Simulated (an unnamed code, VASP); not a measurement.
# Two plane-wave programs on CsPbF3

```xyz
5
Lattice="4.5361 0.0000 0.0000 0.0000 4.5361 0.0000 0.0000 0.0000 4.5361" Properties=species:S:1:pos:R:3 pbc="T T T"
Cs    2.2680    2.2680    2.2680
Pb    0.0000    0.0000    0.0000
F     2.2680    0.0000    0.0000
F     0.0000    2.2680    0.0000
F     0.0000    0.0000    2.2680
```

Change from the starting cell: strain -0.050 along x and y, -0.050 along z, atoms carried along.

Alike in both runs: task single point; functional PBEsol; k mesh 6 × 6 × 6; occupations gaussian, width 0.05 eV; no spin polarisation.

```csv
,VASP,unnamed code
version,VASP 6.6.1,unnamed code
potentials or method,"VASP PAW PBE potentials, release 64 (Cs_sv, Pb_d, F)","scalar-relativistic, plane waves, PAW"
plane-wave cutoff (eV),520,420
valence electrons in the cell,44,44
```

|  | VASP | unnamed code | unnamed code less VASP |
| --- | --- | --- | --- |
| gap on the k mesh at the Fermi level (eV) | 1.63 | 1.64 | +0.012 |
| least direct gap on the mesh (eV) | 1.63 | 1.64 | +0.012 |
| pressure (GPa) | 12.2 | 12.3 | +0.05 |

With one functional, cell and mesh, what is left measures potentials, basis and numerics.

Caveats: the PAW data sets were made with another functional, which shifts forces and pressure a little (VASP); spin-orbit coupling is left out, which as a rule narrows the gap of such compounds by several tenths of an eV. A k mesh can miss the band edges.
